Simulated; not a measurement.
**Sb2Au: how well frozen cores do**

Aim: solve Sb2Au at one geometry with all-electron LAPW, PAW with frozen cores and datasets made for this crystal, and see where they agree.

Program: an electronic-structure code. Level of theory: DFT PBE, scalar-relativistic. These are calculated values, not measurements.

## Step 1: The system as given

Symmetry: Fm-3m, No. 225, cubic system. The conventional cell has a = 6.656 Å, b = 6.656 Å, c = 6.656 Å, α = 90.00°, β = 90.00°, γ = 90.00°. Sb (site symmetry -43m) has 4 Au at 2.88 Å as nearest neighbours. Au (site symmetry m-3m) has 8 Sb at 2.88 Å as nearest neighbours.

Coordinates:

```cif
data_structure
_symmetry_space_group_name_H-M 'Fm-3m'
_symmetry_Int_Tables_number 225
_cell_length_a 6.6560
_cell_length_b 6.6560
_cell_length_c 6.6560
_cell_angle_alpha 90.000
_cell_angle_beta 90.000
_cell_angle_gamma 90.000
_cell_volume 294.88
loop_
_atom_site_label
_atom_site_type_symbol
_atom_site_symmetry_multiplicity
_atom_site_Wyckoff_symbol
_atom_site_fract_x
_atom_site_fract_y
_atom_site_fract_z
_atom_site_occupancy
Sb1 Sb 8 c 0.25000 0.75000 0.75000 1
Au1 Au 4 a 0.00000 0.00000 0.00000 1
```

The file gives the conventional cell by its symmetry; the runs use the cell typed in the input.

The cell comes from a crystallographic database entry that wasn't checked; take it as a given geometry, which may be far from equilibrium.

Atoms are numbered in the order of the input: Sb1, Sb2, Au3.

## Step 2: All-electron LAPW

Contents of input.yaml:

```yaml
crystal:
  lattice:
    - [0.0, 3.328, 3.328]
    - [3.328, 0.0, 3.328]
    - [3.328, 3.328, 0.0]
  atoms:
    - { symbol: Sb, position: [0.25, 0.25, 0.25] }
    - { symbol: Sb, position: [0.75, 0.75, 0.75] }
    - { symbol: Au, position: [0.0, 0.0, 0.0] }
kpoints:
  mp_grid: { grid: [10, 10, 10] }
  band_path:
    path:
      - [0.0, 0.0, 0.0]
      - [0.5, 0.0, 0.5]
      - [0.625, 0.25, 0.625]
      - [0.375, 0.375, 0.75]
      - [0.0, 0.0, 0.0]
      - [0.5, 0.5, 0.5]
      - [0.5, 0.25, 0.75]
      - [0.5, 0.0, 0.5]
    npoints: 8
scf:
  occupations: { method: fermi_dirac, width: 0.05 }
hamiltonian:
  xc: pbe
  pseudopotentials: { kind: all_electron, lapw: { basis_error: 0.001 } }
output:
  forces: true
  stress: true
  eigenvalues: true
  populations: true
  dos: { projected: true, de: 0.2, e_range: [-14, 8] }
```

## Step 3: PAW with frozen cores

input.yaml, as its differences from that of step 2:

```diff
@@ -26,3 +26,3 @@
   xc: pbe
-  pseudopotentials: { kind: all_electron, lapw: { basis_error: 0.001 } }
+  pseudopotentials: { kind: paw }
 output:
@@ -31,3 +31,5 @@
   eigenvalues: true
+  efg: { contact_densities: true }
   populations: true
+  bader: true
   dos: { projected: true, de: 0.2, e_range: [-14, 8] }
```

## Step 4: Datasets made for this crystal

input.yaml, as its differences from that of step 3:

```diff
@@ -26,3 +26,3 @@
   xc: pbe
-  pseudopotentials: { kind: paw }
+  pseudopotentials: { kind: all_electron, datasets: crystal }
 output:
@@ -32,4 +32 @@
   efg: { contact_densities: true }
-  populations: true
-  bader: true
-  dos: { projected: true, de: 0.2, e_range: [-14, 8] }
```

(Steps that only read results are left out.)

**Question.** What will these runs give? Wanted: pressure; gap; Bader charges.

As calculated:

| quantity | value |
| --- | --- |
| pressure | LAPW 9.18, PAW 9.17, crystal datasets 9.18 GPa |
| gap (LAPW) | none |
| Bader charges (PAW) | Sb1 +0.35, Au3 -0.70 e |

**Reading.** At this geometry the cell is under compression of 9.2 GPa, so it would expand if let go. With 89 electrons in the bands of a cell, and no spin, a band must be partly filled: it is a metal at this level. Within 0.3 eV of the Fermi level the largest projected share is Sb 5p (74 %). The projection holds only the free atom's occupied shells (Sb 5s, Sb 5p, Au 6s, Au 5d in this range). In pressure, PAW differs from LAPW by less than 0.01 GPa. The price, with the outputs that each input asks for: 63 s for LAPW against 30 s for PAW, about 2.1 to one. Spin-orbit coupling is left out, though the cell holds Au; in elements this heavy it can shift bands and gaps by tenths of an eV.

Timing: 3 timed runs behind this (inputs of 3 atoms) needed 24 to 63 s of wall time each, on one thread (processor not recorded). The program was a development build.
